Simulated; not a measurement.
# CrCuO2: which magnetic order is lowest?

```
CELL_PARAMETERS angstrom
1.48670 0.85835 5.70000
-1.48670 0.85835 5.70000
0.00000 -3.43339 11.40000
ATOMIC_POSITIONS crystal
Cr 0.50000 0.50000 0.25000
Cu 0.00000 0.00000 0.00000
O 0.10792 0.10792 0.05396
O 0.89208 0.89208 0.44604
Cr 0.50000 0.50000 0.75000
Cu 0.00000 0.00000 0.50000
O 0.10792 0.10792 0.55396
O 0.89208 0.89208 0.94604
```

All energies were calculated with an electronic-structure code (PBE; 420 eV; 8×8×4 Γ-centred mesh; fermi-dirac occupations of width 0.050 eV). The atoms are fixed and numbered as listed; spin is collinear, without spin-orbit coupling.

Different starts of the self-consistent cycle ended in different solutions. Their moments in μB:

```json
{"state": "A", "Cr1": "2.33", "Cr5": "-2.33", "other atoms together": "0.00", "size of the net moment a cell": "0.00"}
{"state": "B", "Cr1": "0.00", "Cr5": "0.00", "other atoms together": "0.00", "size of the net moment a cell": "0.00"}
{"state": "C", "Cr1": "2.40", "Cr5": "2.40", "other atoms together": "0.05", "size of the net moment a cell": "6.00"}
```

Site moments are taken in small spheres that don't touch (radius about 0.4 of the atom's shortest bond), so those of the magnetic atoms read low, and they needn't add up to the net moment. State B was run without spin polarisation.

Q: Which state has the lowest energy at zero smearing, and how far up are the others?

A: State A (antiparallel, compensated) is lowest; C (parallel moments) lies 8.6 meV above it, B (without moments) lies 345 meV above it, all counted an atom of the cell.

Q: Compare the parallel order C with the antiparallel order A.

A: Between C and A the moments keep their size (2.40 against 2.33 μB in the mean), so the difference mostly measures the exchange between the flipped sites: the antiparallel order gains 34 meV for each Cr atom. The nearest flipped pair stands 2.97 Å apart. Flipped pairs are linked through O; the widest Cr–O–Cr angle among the nearer links is 97°, at 2.97 Å between the metal atoms. Links near a right angle give weak superexchange that is often ferromagnetic, yet here the antiparallel order wins.

Q: How much does the cell gain by forming moments?

A: 345 meV an atom of the cell, or 1382 meV for each Cr atom, against state B, which has none. A run without spin would miss this and give wrong energies and forces. That state isn't the paramagnet, which keeps its moments, so this is no ordering energy.

The cell is that of a Crystallography Open Database entry, unchanged but doubled along one cell vector so that moments can oppose.

Caveats: only orders that fit this cell and collinear spins were tried, so the true order may need a larger cell or canted moments; atoms and cell are not relaxed, and each state would relax in its own way; semilocal functionals without U often misplace the states of 3d oxides, halides and chalcogenides; the k mesh is coarse, so differences of a few meV are uncertain where a state is a metal; one start a pattern, so a lower state of the same pattern may exist; the nearest magnetic atoms form triangles, which frustrates antiparallel coupling, so the true order may be non-collinear or need another cell.
